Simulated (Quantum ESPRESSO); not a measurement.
Something may be wrong with this Quantum ESPRESSO 7.5 calculation of CdI2.

pw.in

```
&CONTROL
  calculation = 'scf'
  prefix = 'pwscf'
  outdir = './tmp'
  pseudo_dir = './pseudo'
  tprnfor = .true.
  tstress = .true.
  disk_io = 'nowf'
/
&SYSTEM
  ibrav = 0
  nat = 9
  ntyp = 2
  ecutwfc = 60
  ecutrho = 480
  nbnd = 51
  input_dft = 'bp'
  occupations = 'smearing'
  smearing = 'fd'
  degauss = 0.00183747
  vdw_corr = 'grimme-d3'
  dftd3_version = 3
  nspin = 2
  noncolin = .true.
/
&ELECTRONS
  conv_thr = 1.8d-09
  electron_maxstep = 100
  mixing_beta = 0.5
/
ATOMIC_SPECIES
I    126.9045 I.pbe-n-kjpaw_psl.0.2.UPF
Cd   112.4140 Cd.pbe-dn-rrkjus_psl.0.3.1.UPF
CELL_PARAMETERS angstrom
   4.2894030000    0.0302110000   -0.0499440000
  -2.1185380000    3.6929890000    0.0709890000
  -0.2544150000    0.2706780000   21.8862660000
ATOMIC_POSITIONS crystal
I      0.0000000000    0.0000000000    0.7456046800
I      0.0000000000    0.0000000000    0.2543953200
I      0.6666666667    0.3333333333    0.5883042600
I      0.6666666667    0.3333333333    0.9211332000
I      0.3333333333    0.6666666667    0.4116957400
I      0.3333333333    0.6666666667    0.0788668000
Cd     0.0000000000    0.0000000000    0.0000000000
Cd     0.3333333333    0.6666666667    0.6668797600
Cd     0.6666666667    0.3333333333    0.3331202400
K_POINTS automatic
5 5 1 0 0 0
```

Potentials or basis: SSSP 1.3 efficiency PBE.

Command:

```sh
$ OMP_NUM_THREADS=1 pw.x -in pw.in > pw.out
```

pw.out:

```text
This program is part of the open-source Quantum ESPRESSO suite
     for quantum simulation of materials; please cite
         "P. Giannozzi et al., J. Phys.:Condens. Matter 21 395502 (2009);
         "P. Giannozzi et al., J. Phys.:Condens. Matter 29 465901 (2017);
         "P. Giannozzi et al., J. Chem. Phys. 152 154105 (2020);
     in publications or presentations arising from this work. More details at

 %%%%%%%%%%%%%%%%%%%%%%%%%%%%%%%%%%%%%%%%%%%%%%%%%%%%%%%%%%%%%%%%%%%%%%%%%%%%%%
     Error in routine iosys (1):
     noncolin .and. nspin==2 are conflicting flags
 %%%%%%%%%%%%%%%%%%%%%%%%%%%%%%%%%%%%%%%%%%%%%%%%%%%%%%%%%%%%%%%%%%%%%%%%%%%%%%

     stopping ...
```

Question: What happened, and what is wrong with the input?

Answer: The program refused the input. The input holds a flaw that was put in on purpose: collinear and non-collinear spin both asked (nspin = 2; noncolin = yes).

Run time: the BP86+D3 single point behind this (9 atoms in its input) lasted 0.02 s of wall time on one thread of Arm Neoverse V1. The host was shared with other jobs.
